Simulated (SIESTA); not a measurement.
TiTe:

```
Te Ti
1.0
     3.84200    0.00000    0.00000
    -1.92100    3.32727    0.00000
     0.00000    0.00000    6.40300
Te Ti
2 2
Cartesian
  1.9210 1.1091 4.8022
  0.0000 2.2182 1.6007
  0.0000 0.0000 3.2015
  0.0000 0.0000 0.0000
```

- Program: SIESTA 5.4.2
- Task: single point
- Functional: PBE
- Potentials or basis: PseudoDojo 0.4 standard (PBE files)
- Basis: DZP (energy shift 0.003 Ry; two zetas on semicore shells)
- Grid cutoff: 800 Ry
- Energy shift: 0.003 Ry
- k mesh: 8 × 8 × 4
- Occupations: fermi-dirac, width 0.05 eV
- Spin: no spin polarisation

On this cell: pressure 10.0 GPa; largest force under 0.003 eV/Å; band gap on the k mesh none (metal or under the smearing width).

The same run follows on a disturbed copy (atoms moved at random, drawn with an rms of 0.05 Å):

```
CELL_PARAMETERS angstrom
3.84200 0.00000 0.00000
-1.92100 3.32727 0.00000
0.00000 0.00000 6.40300
ATOMIC_POSITIONS crystal
Te 0.67805 0.33332 0.75643
Te 0.33955 0.66616 0.24633
Ti 0.00562 0.00333 0.49866
Ti 0.98977 0.99807 0.00130
```

What changes?

The energy (extrapolated to zero smearing) moves by +11.0 meV/atom; pressure 10.3 GPa; largest force 0.768 eV/Å; band gap on the k mesh none (metal or under the smearing width).

Forces on the atoms (eV/Å):
```
Te  -0.471  0.049 -0.605
Te  -0.279  0.021  0.469
Ti   0.070 -0.122  0.165
Ti   0.681  0.051 -0.029
```

Stress tensor (GPa, compression positive):
```
 8.40 -0.34  0.01
-0.34  8.42 -0.16
 0.01 -0.16 13.97
```

Caveats: the basis of atomic orbitals isn't converged, which shifts pressures, moduli and gaps.

Cost: of two timed runs behind this (PBE single point; inputs of 4 atoms), the shorter needed 87 s of wall time and the longer 99 s, on one thread of Arm Neoverse V2. Launch command: `siesta < TiTe.fdf > TiTe.out 2>&1`. The hosts were shared with other jobs.
